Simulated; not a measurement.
A run of the program is set up as follows.

File input.yaml:

```yaml
crystal:
  lattice:
    - [5.197038, 0.0, 0.0]
    - [0.0, 5.3031, 0.0]
    - [0.0, 0.0, 3.9348]
  atoms:
    - { symbol: W, position: [0.0, 0.5, 0.0664] }
    - { symbol: W, position: [0.5, 0.0, 0.9336] }
    - { symbol: O, position: [0.0, 0.5, 0.506] }
    - { symbol: O, position: [0.5, 0.0, 0.494] }
    - { symbol: O, position: [0.25, 0.25, 0.0] }
    - { symbol: O, position: [0.75, 0.25, 0.0] }
    - { symbol: O, position: [0.75, 0.75, 0.0] }
    - { symbol: O, position: [0.25, 0.75, 0.0] }
hamiltonian:
  xc: pbe
  pseudopotentials: { kind: paw }
kpoints:
  mp_grid: { grid: [4, 4, 5] }
scf:
  occupations: { method: fermi_dirac, width: 0.05 }
output:
  forces: true
  stress: true
  eigenvalues: true
```

Potentials or basis: built-in PAW.

The run is started by

```sh
$ dft run input.yaml --threads 4 --pin off --max-ram 11264MiB --backend cpu --events-out ev --progress --plain --runs-dir out
```

Q: What does it give for the band gap on the k mesh?

A: 0.68 eV, indirect (least direct gap 0.69 eV).

Q: What does it give for the pressure?

A: 13.0 GPa.

Q: Estimate the largest force.

A: 1.130 eV/Å.

Forces on the atoms (eV/Å):
```
W    0.000  0.000 -0.415
W    0.000  0.000  0.415
O    0.000  0.000  1.130
O    0.000  0.000 -1.130
O    0.000  0.000  0.000
O    0.000  0.000  0.000
O    0.000  0.000  0.000
O    0.000  0.000  0.000
```

Caveat: odd divisions of the mesh miss points on the zone boundary, where band edges often lie, so the gap on the mesh can be too wide; the pressure holds a Pulay correction of +0.7 GPa for the finite cutoff; spin-orbit coupling is left out, which moves the levels of the heavy elements; the cell was measured hot, at 1200 K; forces of over 1 eV/Å show positions far from the minimum, so gaps and moduli don't describe the material at rest. A k mesh can miss the band edges.

A run of the PBE single point behind this (8 atoms in its input) took 3.5 s of wall time on 4 threads of Arm Neoverse V1, with a peak memory of 0.44 GiB. The host was shared, and the program was a development build.
